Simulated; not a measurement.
**Sr2Li3TaN4: field gradients at two levels of theory**

Cell: a computed structure from the Materials Project (it need not be an observed phase), atoms as given.

Space group Pnnm (No. 58); a = 8.7430, b = 9.0359, c = 7.0413 Å.

| site | Wyckoff | site symmetry | x | y | z |
| --- | --- | --- | --- | --- | --- |
| Li1 | 8h | 1 | 0.0190 | 0.3652 | 0.2376 |
| Li9 | 4g | ..m | 0.2059 | 0.4225 | 0.0000 |
| Sr13 | 4g | ..m | 0.2423 | 0.7541 | 0.0000 |
| Sr17 | 4e | ..2 | 0.0000 | 0.0000 | 0.2602 |
| Ta | 4g | ..m | 0.2857 | 0.1375 | 0.0000 |
| N25 | 8h | 1 | 0.3021 | 0.0192 | 0.2340 |
| N33 | 4g | ..m | 0.0741 | 0.2209 | 0.0000 |
| N37 | 4g | ..m | 0.4526 | 0.2838 | 0.0000 |

One atom of each set is listed.

First run. Computed with an electronic-structure code: DFT, PBE, plane waves and PAW, scalar-relativistic, 420 eV cutoff, Γ-centred 3×3×4 k-points, Fermi–Dirac smearing 0.02 eV.

```
site  V_zz (10²¹ V/m²)     η
 Li1              0.19  0.31
 Li9             -0.26  0.78
Sr13             -4.64  0.85
Sr17              5.22  0.70
  Ta             16.32  0.11
 N25              2.11  0.95
 N33             -1.73  0.45
 N37             -2.59  0.25
```

Second run. The same atoms and settings, except that the functional is r2SCAN and the cutoff is 500 eV.

(1) What does the second run give?

Answers

(1) 

```csv
site,V_zz,η,change of V_zz
Li1,0.20,0.32,+0.01
Li9,-0.28,0.77,-0.02
Sr13,-5.02,0.86,-0.38
Sr17,5.57,0.65,+0.35
Ta,16.39,0.08,+0.07
N25,2.17,0.88,+0.06
N33,-1.69,0.45,+0.04
N37,-2.59,0.25,0.00
```

The largest change of V_zz is on Sr13, from -4.64 to -5.02. In per cent, |V_zz| changes by +7 to +8 on Sr, 0 on Ta, -3 to +3 on N (all sites that start above 0.5).

Without spin–orbit coupling the gradients at and beside Ta can be off by some per cent, at some sites by more. With these PAW files V_zz is typically within 2 to 3 % of all-electron values, but misses above 10 % occur on Li, Ta.
For the second run: The largest force is 0.4 eV/Å, so the atoms aren't at the calculated equilibrium and relaxing them would move these values.

Timing: of two timed runs behind this (inputs of 40 atoms), the shorter took 4.5 min of wall time and the longer 8.1 min, on one thread of Arm Neoverse N1. Launch command: `dft run input.yaml --threads 1 --pin off --max-ram 2560MiB --backend cpu --events-out ev --progress --plain --runs-dir out`. The hosts were shared with other jobs. The program was a development build.
